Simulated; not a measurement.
Runs of the program on LaN. The structure is tetragonal, space group P4/nmm (No. 129). Conventional cell: a = 4.458 Å, b = 4.458 Å, c = 3.756 Å, α = 90.00°, β = 90.00°, γ = 90.00°. La (site symmetry 4mm) is surrounded by 4 N at 2.44 Å. N (site symmetry -4m2) is surrounded by 4 La at 2.44 Å. The cell comes from a database or a generator and needn't be the stable form of this composition.

```csv
cell,target pressure (GPa),gap on the mesh (eV),pressure (GPa)
relaxed to 5 GPa,5,0.95,5.0
relaxed to 20 GPa,20,0.29,20.0
relaxed to 10 GPa,10,0.68,10.0
relaxed,0,(a),0.0
relaxed to 30 GPa,30,(b),30.0
```

Alike in all rows: task relaxation of cell and atoms; level PBEsol; potentials or basis built-in PAW; no spin polarisation; k mesh 6 × 6 × 7; cutoff (eV) 420; smearing fermi-dirac 0.05 eV.

Task: Estimate the missing entries.

Result: (a) 1.34; (b) none.

Caveats: the plane-wave basis is chosen anew once the cell has moved, so the energies of steps on either side of that aren't comparable; the PAW data sets come from PBE, with cores solved anew for the run's functional, which leaves a small shift of forces and pressure; odd divisions of the mesh miss points on the zone boundary, where band edges often lie, so the gap on the mesh can be too wide (some runs); spin-orbit coupling is left out, which moves the levels of the heavy elements (some runs).

A k mesh can miss the band edges, and the runs leave out spin-orbit coupling on La.

Timing: 5 timed runs behind this (PBEsol cell relaxation; inputs of 4 atoms) took 23 to 26 s of wall time each (median 26 s), on 2 threads of Arm Neoverse V1. Launch command: `dft run input.yaml --threads 2 --pin off --max-ram 5632MiB --backend cpu --events-out ev --progress --plain --runs-dir out`. The hosts were shared, and the program was a development build.
